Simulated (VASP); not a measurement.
Set up this calculation in VASP 6.6.1, as the native input.

```
Task                   : relaxation of cell and atoms
Functional             : LDA
Potentials or basis    : VASP PAW LDA potentials, release 64 (Te, Pd)
Cutoff                 : 600 eV
k mesh                 : 12 × 12 × 7
Occupations            : methfessel-paxton, width 0.1 eV
Spin                   : no spin polarisation
Further INCAR settings : ALGO = Normal; EDIFF = 1e-06; IBRION = 2; EDIFFG = -0.01; NSW = 90; ISIF = 3
```

The structure of Te2Pd (Merenskyite) lies in POSCAR:

```
Te2Pd
1.0
    4.0365000000      0.0000000000      0.0000000000
   -2.0182500000      3.4957115424      0.0000000000
    0.0000000000      0.0000000000      5.1262000000
Te Pd
2 1
Direct
    0.3333333333      0.6666666667      0.2500000000
    0.6666666667      0.3333333333      0.7500000000
    0.0000000000      0.0000000000      0.0000000000
```

These files were run (other wordings do the same):

INCAR

```
SYSTEM = Te2Pd
PREC = Accurate ; ENCUT = 600
EDIFF = 1E-6 ; ISMEAR = 1
SIGMA = 0.1 ; LREAL = .FALSE.
LASPH = .TRUE. ; NELM = 80
ALGO = Normal ; ISIF = 3
LWAVE = .FALSE. ; LCHARG = .FALSE.
IBRION = 2 ; NSW = 90
EDIFFG = -0.01
```

KPOINTS

```
regular mesh
0
G
  12 12 7
  0 0 0
```

Potentials or basis: VASP PAW LDA potentials, release 64 (Te, Pd).

Launch:

```sh
$ cat potpaw_LDA.64/Te/POTCAR potpaw_LDA.64/Pd/POTCAR > POTCAR
$ mpirun -np 1 vasp_std > vasp.out
```

It gave:

```
Relaxed volume                         : 23.38 Å³/atom
Relaxed cell                           : a = 4.014 Å, b = 4.014 Å, c = 5.026 Å, α = 90.00°, β = 90.00°, γ = 120.00°
Space group after relaxing (to 0.05 Å) : P-3m1 (No. 164)
Energy gained by relaxing              : 17.8 meV/atom
Ionic steps                            : 17
Pressure after relaxing                : 0.0 GPa
Largest force after relaxing           : 0.003 eV/Å
Band gap on the k mesh                 : none (metal or under the smearing width)
```

It took 6.3 min on 1 thread of Intel(R) Xeon(R) 6975P-C (Granite Rapids), with other jobs on the host, peak memory 0.3 GiB.
